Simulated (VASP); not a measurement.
# HfPd (Pm-3m) in VASP: a series of runs

Runs on HfPd. Level: LDA. Tasks: single point, relaxation of cell and atoms.

Program: VASP 6.6.1. These are calculated values, not measurements. Logs are shortened: lines on timing, memory, paths and dates and some standing lists are left out, and cuts for length are marked.

### Step 1. Starting point

Symmetry: Pm-3m, No. 221, cubic system. The conventional cell has a = 3.331 Å, b = 3.331 Å, c = 3.331 Å, α = 90.00°, β = 90.00°, γ = 90.00°. Hf (site symmetry m-3m) is surrounded by 8 Pd at 2.88 Å. Pd (site symmetry m-3m) has 8 Hf at 2.88 Å as nearest neighbours.

The cell comes from a database or a generator and needn't be the stable form of this composition.

### Step 2. Single point, LDA (relaxed again under DFT LDA, scalar-relativistic, plane waves, PAW)

INCAR

```
SYSTEM = HfPd
PREC = Accurate
ENCUT = 520
EDIFF = 1E-6
ISMEAR = 0
SIGMA = 0.1
LREAL = .False.
LASPH = .True.
NELM = 100
ALGO = Fast
ISIF = 2
LWAVE = .False.
LCHARG = .False.
GGA = CA
NBANDS = 17
```

KPOINTS

```
Automatic mesh
0
Gamma
  12 12 12
  0 0 0
```

POSCAR

```
HfPd
1.0
    3.2533094269      0.0000000000      0.0000000000
    0.0000000000      3.2533094269      0.0000000000
    0.0000000000      0.0000000000      3.2533094269
Hf Pd
1 1
Direct
    0.0000000000      0.0000000000      0.0000000000
    0.5000000000      0.5000000000      0.5000000000
```

Potentials or basis: VASP PAW LDA potentials, release 64 (Hf_pv, Pd).

Command:

```sh
$ cat potpaw_LDA.64/Hf_pv/POTCAR potpaw_LDA.64/Pd/POTCAR > POTCAR
$ mpirun -np 1 vasp_std > vasp.out
```

OUTCAR:

```text
SYSTEM = HfPd
   PREC = Accurate
   ENCUT = 520
   EDIFF = 1E-6
   ISMEAR = 0
   LREAL = .False.
   LASPH = .True.
   NELM = 100
   ISIF = 2
   GGA = CA

 ion  position               nearest neighbor table
   1  0.000  0.000  0.000-   2 2.82   2 2.82   2 2.82   2 2.82   2 2.82   2 2.82   2 2.82   2 2.82

   2  0.500  0.500  0.500-   1 2.82   1 2.82   1 2.82   1 2.82   1 2.82   1 2.82   1 2.82   1 2.82

  LATTYP: Found a simple cubic cell.
 ALAT       =     3.2533094269

  Lattice vectors:

 A1 = (   3.2533094269,   0.0000000000,   0.0000000000)
 A2 = (   0.0000000000,   3.2533094269,   0.0000000000)
 A3 = (   0.0000000000,   0.0000000000,   3.2533094269)

Analysis of symmetry for initial positions (statically):
=====================================================================
 Subroutine PRICEL returns:
 Original cell was already a primitive cell.

 Routine SETGRP: Setting up the symmetry group for a
 simple cubic supercell.

 Subroutine GETGRP returns: Found 48 space group operations
 (whereof 48 operations were pure point group operations)
 out of a pool of 48 trial point group operations.

The static configuration has the point symmetry O_h .

Analysis of symmetry for dynamics (positions and initial velocities):
=====================================================================
 Subroutine PRICEL returns:
 Original cell was already a primitive cell.

 Routine SETGRP: Setting up the symmetry group for a
 simple cubic supercell.

 Subroutine GETGRP returns: Found 48 space group operations
 (whereof 48 operations were pure point group operations)
 out of a pool of 48 trial point group operations.

The dynamic configuration has the point symmetry O_h .

 Subroutine INISYM returns: Found 48 space group operations
 (whereof 48 operations are pure point group operations),
 and found     1 'primitive' translations

----------------------------------------------------------------------------------------

                                     Primitive cell

  volume of cell :      34.4331

  direct lattice vectors                    reciprocal lattice vectors
     3.253309427  0.000000000  0.000000000     0.307379308  0.000000000  0.000000000
     0.000000000  3.253309427  0.000000000     0.000000000  0.307379308  0.000000000
     0.000000000  0.000000000  3.253309427     0.000000000  0.000000000  0.307379308

  length of vectors
     3.253309427  3.253309427  3.253309427     0.307379308  0.307379308  0.307379308

  position of ions in fractional coordinates (direct lattice)
     0.000000000  0.000000000  0.000000000
     0.500000000  0.500000000  0.500000000

  ion indices of the primitive-cell ions
   primitive index   ion index
                 1           1
                 2           2

----------------------------------------------------------------------------------------

 KPOINTS: Automatic mesh

Automatic generation of k-mesh.
 Grid dimensions read from file:
 generate k-points for:   12   12   12

 Generating k-lattice:

  Cartesian coordinates                     Fractional coordinates (reciprocal lattice)
     0.025614942  0.000000000  0.000000000     0.083333333  0.000000000  0.000000000
     0.000000000  0.025614942  0.000000000     0.000000000  0.083333333  0.000000000
     0.000000000  0.000000000  0.025614942     0.000000000  0.000000000  0.083333333

  Length of vectors
     0.025614942  0.025614942  0.025614942

  Shift w.r.t. Gamma in fractional coordinates (k-lattice)
     0.000000000  0.000000000  0.000000000

 Subroutine IBZKPT returns following result:
 ===========================================

 Found     84 irreducible k-points:

 Following reciprocal coordinates:
            Coordinates               Weight
  0.000000  0.000000  0.000000      1.000000
  0.083333  0.000000  0.000000      6.000000
  0.166667  0.000000  0.000000      6.000000
  0.250000  0.000000  0.000000      6.000000
  0.333333  0.000000  0.000000      6.000000
  0.416667  0.000000  0.000000      6.000000
[... 16 lines left out ...]
  0.333333  0.333333  0.000000     12.000000
  0.416667  0.333333  0.000000     24.000000
 [... further k-points ...]
   k-points           NKPTS =     84   k-points in BZ     NKDIM =     84   number of bands    NBANDS=     17
   number of dos      NEDOS =    301   number of ions     NIONS =      2
   total plane-waves  NPLWV =  13824
   dimension x,y,z NGX =    24 NGY =   24 NGZ =   24
   dimension x,y,z NGXF=    48 NGYF=   48 NGZF=   48
   ions per type =               1   1
   NGX,Y,Z   is equivalent  to a cutoff of  12.26, 12.26, 12.26 a.u.
   NGXF,Y,Z  is equivalent  to a cutoff of  24.53, 24.53, 24.53 a.u.
 SYSTEM =  HfPd
   PREC   = accura    normal or accurate (medium, high low for compatibility)
   ISTART =      0    job   : 0-new  1-cont  2-samecut
   ICHARG =      2    charge: 1-file 2-atom 10-const
   ISPIN  =      1    spin polarized calculation?
   LNONCOLLINEAR =      F non collinear calculations
   LSORBIT =      F    spin-orbit coupling
   LASPH  =      T    aspherical Exc in radial PAW
   ENCUT  =  520.0 eV  38.22 Ry    6.18 a.u.   6.05  6.05  6.05*2*pi/ulx,y,z
   NELM   =    100;   NELMIN=  2; NELMDL= -5     # of ELM steps
   EDIFF  = 0.1E-05   stopping-criterion for ELM
   LREAL  =      F    real-space projection
   EDIFFG = 0.1E-04   stopping-criterion for IOM
   NSW    =      0    number of steps for IOM
   IBRION =     -1    ionic relax: 0-MD 1-quasi-New 2-CG
   NFREE  =      0    steps in history (QN), initial steepest desc. (CG)
   ISIF   =      2    stress and relaxation
   ISYM   =      2    0-nonsym 1-usesym 2-fastsym
   POTIM  = 0.5000    time-step for ionic-motion
   TEBEG  =    0.0;   TEEND  =   0.0 temperature during run
   PSTRESS=    0.0 pullay stress
   NELECT =      20.0000    total number of electrons
   NUPDOWN=      -1.0000    fix difference up-down
   EMIN   =  10.00;   EMAX   =-10.00  energy-range for DOS
   EFERMI =   0.00;   METHOD = LEGACY
   ISMEAR =     0;   SIGMA  =   0.10  broadening in eV -4-tet -1-fermi 0-gaus
   EFERMI_NEDOS =   21; number of points for ismear=-14 and -15
   IALGO  =     68    algorithm
   IMIX   =      4    mixing-type and parameters
     AMIX     =   0.40;   BMIX     =  1.00
     AMIX_MAG =   1.60;   BMIX_MAG =  1.00
  volume/ion in A,a.u.               =      17.22       116.18
  Fermi-wavevector in a.u.,A,eV,Ry     =   1.365923  2.581220 25.385000  1.865745
  Thomas-Fermi vector in A             =   2.492109
   LORBIT       =      0    0 simple, 1 ext, 2 COOP (PROOUT), +10 PAW based schemes
   GGA     = CA    functional components
   LHFCALC =     F    Hartree Fock is set to
   AEXX    =    0.0000 exact exchange contribution
   IVDW    =     0    specifies the selected vdW correction
   LEPSILON=     F    determine dielectric tensor
   LRPA    =     F    only Hartree local field effects (RPA)
 non-spin polarized calculation
 RMM-DIIS sequential band-by-band and
 Gauss-broadening in eV      SIGMA  =   0.10
  energy-cutoff  :      520.00
  volume of cell :       34.43
 maximum number of plane-waves:       952
   NGX = 13   NGY = 13   NGZ = 13

 number of electron      20.0000005 magnetization

 Free energy of the ion-electron system (eV)
  ---------------------------------------------------
  ext. energy  EPLUGINS =         0.00000000
  ---------------------------------------------------
  free energy    TOTEN  =       -18.46061964 eV

  energy without entropy =      -18.44832144  energy(sigma->0) =      -18.45447054

 E-fermi :   8.1510     XC(G=0): -12.6972

 val. band max:        8.1505478766   @ k =   0.3333   0.3333   0.1667
 cond. band min:       8.1649968751   @ k =   0.2500   0.0833   0.0000
 fundamental gap:      0.0144489985
 Fermi energy:         8.1510004137

 k-point     1 :       0.0000    0.0000    0.0000
  band No.  band energies     occupation
      1     -22.6128      2.00000
      2     -22.6128      2.00000
      3     -22.6128      2.00000
      4      -0.1077      2.00000
      5       2.5243      2.00000
      6       2.5243      2.00000
[... 9 lines left out ...]
     16      15.7157      0.00000
     17      15.7157      0.00000

 k-point     2 :       0.0833    0.0000    0.0000
  band No.  band energies     occupation
      1     -22.6380      2.00000
      2     -22.6113      2.00000
      3     -22.6113      2.00000
      4       0.0368      2.00000
      5       2.5787      2.00000
      6       2.6130      2.00000
[... 9 lines left out ...]
     16      16.3886      0.00000
     17      16.3886      0.00000

 k-point     3 :       0.1667    0.0000    0.0000
  band No.  band energies     occupation
      1     -22.7062      2.00000
      2     -22.6073      2.00000
      3     -22.6073      2.00000
      4       0.4564      2.00000
      5       2.7360      2.00000
      6       2.8568      2.00000
[... 9 lines left out ...]
     16      17.7553      0.00000
     17      17.7553      0.00000

 k-point     4 :       0.2500    0.0000    0.0000
  band No.  band energies     occupation
      1     -22.7981      2.00000
      2     -22.6019      2.00000
      3     -22.6019      2.00000
      4       1.1102      2.00000
      5       2.9766      2.00000
      6       3.1893      2.00000
[... 9 lines left out ...]
     16      19.3337      0.00000
     17      19.3337      0.00000
[... 343 lines left out ...]
      1     -22.9476      2.00000
      2     -22.7569      2.00000
      3     -22.5730      2.00000
      4       2.7342      2.00000
      5       2.9722      2.00000
      6       4.0970      2.00000
[... 9 lines left out ...]
     16      18.3358      0.00000
     17      20.1487      0.00000

 k-point    23 :       0.3333    0.3333    0.0000
  band No.  band energies     occupation
      1     -22.8577      2.00000
      2     -22.8435      2.00000
      3     -22.5722      2.00000
      4       2.3754      2.00000
      5       2.9765      2.00000
      6       3.9437      2.00000
[... 9 lines left out ...]
     16      17.1103      0.00000
     17      20.3293      0.00000

 k-point    24 :       0.4167    0.3333    0.0000
  band No.  band energies     occupation
      1     -22.9111      2.00000
      2     -22.8411      2.00000
      3     -22.5662      2.00000
      4       2.4308      2.00000
      5       2.8087      2.00000
      6       3.8814      2.00000
[... 9 lines left out ...]
     16      17.1976      0.00000
     17      19.8245      0.00000

 [... further k-points ...]

------------------------ aborting loop because EDIFF is reached ----------------------------------------

  FORCE on cell =-STRESS in cart. coord.  units (eV):
  Direction    XX          YY          ZZ          XY          YZ          ZX
  --------------------------------------------------------------------------------------
  -------------------------------------------------------------------------------------
  Total       -0.0878577     -0.0878577     -0.0878577      0.0000000      0.0000000     -0.0000000
  in kB       -4.0880334     -4.0880334     -4.0880334      0.0000000      0.0000000     -0.0000000
  external PRESSURE =      -4.0880334 kB  Pullay stress =       0.0000000 kB

 VOLUME and BASIS-vectors are now :
 -----------------------------------------------------------------------------
  energy-cutoff  :      520.00
  volume of cell :       34.43
      direct lattice vectors                 reciprocal lattice vectors
     3.253309427  0.000000000  0.000000000     0.307379308  0.000000000  0.000000000
     0.000000000  3.253309427  0.000000000     0.000000000  0.307379308  0.000000000
     0.000000000  0.000000000  3.253309427     0.000000000  0.000000000  0.307379308

 POSITION                                       TOTAL-FORCE (eV/Angst)
 -----------------------------------------------------------------------------------
      0.00000      0.00000      0.00000         0.000000      0.000000      0.000000
      1.62665      1.62665      1.62665         0.000000      0.000000      0.000000
 -----------------------------------------------------------------------------------
    total drift:                                0.000000      0.000000     -0.000000

  FREE ENERGIE OF THE ION-ELECTRON SYSTEM (eV)
  ---------------------------------------------------
  free  energy   TOTEN  =       -18.4606196423 eV

  energy  without entropy=      -18.4483214353  energy(sigma->0) =      -18.45447054
```

Wall time 15 s (1 thread of Intel Xeon Platinum 8559C (Emerald Rapids), shared host); peak memory 0.16 GiB.

What came out:

```yaml
Free_energy: -18.4606 eV
Pressure: -0.4 GPa
Band_gap_on_the_k_mesh: none (metal or under the smearing width)
```

Levels at points of the mesh, in eV from the Fermi level:
```
           k point  band 8  band 9  band 10  band 11  band 12  band 13
(0.00, 0.00, 0.00)   -3.47   -3.47     0.76     0.76     4.69     4.69
(0.50, 0.00, 0.00)   -3.62   -3.08    -1.09    -0.97     1.04     1.04
(0.50, 0.50, 0.00)   -2.36   -1.20     0.61     0.61     1.39     4.11
(0.50, 0.50, 0.50)   -2.32   -2.32    -2.32    -2.32     4.97     5.72
```

Spin-orbit coupling is left out, which matters for the levels of Hf.

(Part 1 of 2 ends here.)
